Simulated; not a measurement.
PaO$_{2}$, one cell by several methods

```xyz
3
Lattice="0.0000 2.7525 2.7525 2.7525 0.0000 2.7525 2.7525 2.7525 0.0000" Properties=species:S:1:pos:R:3 pbc="T T T"
Pa    0.0000    0.0000    0.0000
O     1.3762    1.3762    1.3762
O     4.1288    4.1288    4.1288
```

Atom numbers follow the list: Pa1, O2, O3.

The geometry is COD entry 9009026, unchecked; take it as a test cell.

Semilocal functionals without a Hubbard term describe localised f shells poorly; where the shell is localised, the real material differs.

Spin–orbit coupling is left out, though it moves levels of the heavy atoms by tenths of an eV or more.

Levels of theory: DFT, PBE, PAW with the program's default frozen-core files, scalar-relativistic; DFT, PBE, all-electron PAW with datasets made for the crystal, scalar-relativistic; DFT, PBE, all-electron LAPW, scalar-relativistic.

For PAW: a Γ-centred 8×8×8 k mesh, Fermi–Dirac smearing of 0.02 eV, cutoff 420 eV, no spin polarisation. The crystal-made all-electron datasets (AE datasets) take a cutoff of 380 eV at this cell. LAPW targets a basis error of 0.5 meV/atom. The runs share mesh, smearing and spin set-up. Plane-wave (PAW) pressures include the program's estimate of the Pulay term.

Stress and pressure are positive in compression.

Levels count from the Fermi level.

```csv
quantity,PAW,AE datasets,LAPW
pressure (GPa),-5.24,-5.26,-5.26
highest filled level at Γ (eV),-4.706,-4.707,-4.707
lowest empty level at Γ (eV),0.803,0.808,0.808
highest filled level at L (eV),-0.263,-0.263,-0.263
lowest empty level at L (eV),0.420,0.422,0.422
highest filled level at X (eV),-0.048,-0.047,-0.047
lowest empty level at X (eV),0.319,0.321,0.321
```

Time and hardware: 3 timed runs behind this (inputs of 3 atoms) took 12 to 16 s of wall time each, on one thread (processor not recorded). The program was a development build.
